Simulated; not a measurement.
The system is YCrO4.

```xyz
12
Lattice="-3.5560 3.5560 3.1255 3.5560 -3.5560 3.1255 3.5560 3.5560 -3.1255" Properties=species:S:1:pos:R:3 pbc="T T T"
Y     0.0000    3.5560    1.5628
Y     0.0000    0.0000    0.0000
Cr    3.5560    0.0000    1.5628
Cr    0.0000    0.0000    3.1255
O     1.2944    0.0000    4.1757
O     3.5560    1.2944    2.6129
O     2.2616    3.5560    1.0502
O     3.5560   -1.2944    2.6129
O     4.8504    0.0000    0.5126
O     3.5560    2.2616   -1.0502
O     2.2616    0.0000    0.5126
O     0.0000    1.2944    2.0753
```

Alike in all runs: program unnamed; functional PBE; potentials or basis built-in PAW; cutoff 420 eV (not typed: the program's choice for these potentials); k mesh 5 × 5 × 5; occupations fermi-dirac, width 0.05 eV.

Problem. Only the start or the spin constraint differs. Which run ends lowest in energy?
A. collinear spin, program default start; fixed moment 0
B. collinear spin, ferromagnetic start of up to 1.5 μB; fixed moment 3
C. collinear spin, ferromagnetic start of up to 0.75 μB; fixed moment 1.5
D. collinear spin, ferromagnetic start of up to 2.25 μB; fixed moment 4.5
E. collinear spin, ferromagnetic start of up to 3.75 μB; fixed moment 7.5
F. collinear spin, ferromagnetic start of up to 3 μB; fixed moment 6

Solution. C.

```tsv
start	free energy over the lowest (meV/atom)	net moment (μB)	site or absolute moments (μB)	gap
collinear spin, program default start; fixed moment 0	20.4	0.00	-	-
collinear spin, ferromagnetic start of up to 6 μB; fixed moment 12	1953.1	12.00	Y +0.11; Cr +1.93; O +0.54	-
collinear spin, ferromagnetic start of up to 2.25 μB; fixed moment 4.5	313.0	4.50	Y +0.02; Cr +1.04; O +0.16	-
collinear spin, ferromagnetic start of up to 0.75 μB; fixed moment 1.5	0.0	1.50	Y +0.01; Cr +0.53; O +0.01	-
collinear spin, ferromagnetic start of up to 1.5 μB; fixed moment 3	115.3	3.00	Y +0.02; Cr +0.84; O +0.07	-
collinear spin, ferromagnetic start of up to 3.75 μB; fixed moment 7.5	840.9	7.50	Y +0.03; Cr +1.46; O +0.32	-
collinear spin, ferromagnetic start of up to 4.5 μB; fixed moment 9	1183.2	9.00	Y +0.05; Cr +1.64; O +0.40	-
collinear spin, ferromagnetic start of up to 3 μB; fixed moment 6	531.8	6.00	Y +0.02; Cr +1.26; O +0.25	-
```

All polarised runs hold their moment fixed, so the table maps the energy against it. A still lower state may exist.

Caveats: the cell is far from rest, so the order of the states can change on relaxing; the total moment is fixed, so each spin has its own Fermi level; forces of over 1 eV/Å show positions far from the minimum, so gaps and moduli don't describe the material at rest.

Time and hardware: 8 timed runs behind this (PBE single point; inputs of 12 atoms) took 4.2 to 10 s of wall time each (median 8.6 s), on 4 threads of Arm Neoverse V2. Launch command: `dft run input.yaml --threads 4 --pin off --max-ram 11264MiB --backend cpu --events-out ev --progress --plain --runs-dir out`. The hosts were shared with other jobs. The program was a development build.
